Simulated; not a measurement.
EuZn2P2:

```
Eu Zn P
1.0
     4.06419    0.00000    0.00000
    -2.03209    3.51969    0.00000
     0.00000    0.00000    6.91073
Eu Zn P
1 2 2
Direct
  0.00000 0.00000 0.00000
  0.33333 0.66667 0.63406
  0.66667 0.33333 0.36594
  0.33333 0.66667 0.27023
  0.66667 0.33333 0.72977
```

The cell is a database's computed one.

Base run:

| Property | Result |
| --- | --- |
| Program | unnamed code |
| Functional | BLYP |
| Potentials or basis | built-in PAW |
| Cutoff | 420 eV (not typed: the program's choice for these potentials) |
| k mesh | 8 × 8 × 4 |
| Occupations | fermi-dirac, width 0.05 eV |
| Spin | collinear spin, ferromagnetic start |
| Starting moments | [7.0, 0.0, 0.0, 0.0, 0.0] μB |

Its results: band gap on the k mesh none (metal or under the smearing width); pressure 5.2 GPa; net moment 6.99 μB per cell; site moments Eu +6.74; Zn +0.01; P -0.01 μB; largest force 0.279 eV/Å.

Task: The run is repeated on the same cell with these changes: functional from BLYP to revPBE. What comes out?

Result: Band gap on the k mesh none (metal or under the smearing width); pressure 2.3 GPa; net moment 7.00 μB per cell; site moments Eu +6.73; Zn +0.00; P -0.02 μB; largest force 0.229 eV/Å.

Caveats: spin-orbit coupling is left out, which moves the levels of the heavy elements; a cell with one magnetic atom can't hold antiferromagnetic order, which such compounds often take; without U or exact exchange the f levels are misplaced, which can close gaps and shift moments and volumes; the PAW data sets come from PBE, with cores solved anew for the run's functional, which leaves a small shift of forces and pressure.

Wall-clock times with 5 atoms in the input: revPBE band structure, 61 s; BLYP band structure, 62 s. They ran on 2 threads of Intel Xeon at 2.5 GHz (Skylake/Cascade Lake). Launch command: `dft run input.yaml --threads 2 --pin off --max-ram 5632MiB --backend cpu --events-out ev --progress --plain --runs-dir out`. This isn't a like-for-like benchmark. The hosts were shared, so the times are rough. The program was a development build.
